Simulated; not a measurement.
The system is BaP2Rh2.

```
Ba Rh P
1.0
    -1.97503    1.97503    6.39543
     1.97503   -1.97503    6.39543
     1.97503    1.97503   -6.39543
Ba Rh P
1 2 2
Direct
  0.00000 0.00000 0.00000
  0.25000 0.75000 0.50000
  0.75000 0.25000 0.50000
  0.34907 0.34907 0.00000
  0.65093 0.65093 0.00000
```

The cell is a database's computed one.

* Program: an electronic-structure code
* Task: relaxation of cell and atoms
* Functional: LDA
* Potentials or basis: built-in PAW
* Cutoff: 420 eV (not typed: the program's choice for these potentials)
* k mesh: 9 × 9 × 9
* Occupations: fermi-dirac, width 0.05 eV
* Spin: no spin polarisation

At the start: volume 19.96 Å³/atom.

Where does the relaxation end?

It ends after 7 steps and the volume is 18.74 Å³/atom (-6.1 %); space group I4/mmm (No. 139, to 0.05 Å).

The path:
```csv
step,energy change (eV),largest force (eV/Å),volume (Å³)
1,0.0000,0.1234,99.79
2,-0.0828,0.3916,91.02
3,-0.1155,0.0001,94.09
4,-0.1161,0.0028,93.74
5,-0.1146,0.0022,93.74
6,-0.1146,0.0004,93.70
7,-0.1146,0.0004,93.70
```

Final structure:
```
Ba Rh P
1.0
    -1.93785    1.93785    6.23766
     1.93785   -1.93785    6.23766
     1.93785    1.93785   -6.23766
Ba Rh P
1 2 2
Direct
  0.00000 0.00000 0.00000
  0.25000 0.75000 0.50000
  0.75000 0.25000 0.50000
  0.35246 0.35246 0.00000
  0.64754 0.64754 0.00000
```

Caveat: the plane-wave basis is chosen anew once the cell has moved, so the energies of steps on either side of that aren't comparable; the PAW data sets come from PBE, with cores solved anew for the run's functional, which leaves a small shift of forces and pressure.

The LDA cell relaxation behind this (5 atoms in its input) took 28 s of wall time on 2 threads of Intel Xeon Platinum 8488C (Sapphire Rapids), with a peak memory of 0.57 GiB. The command was `dft run input.yaml --threads 2 --pin off --max-ram 5632MiB --backend cpu --events-out ev --progress --plain --runs-dir out`. The host was shared, and the program was a development build.
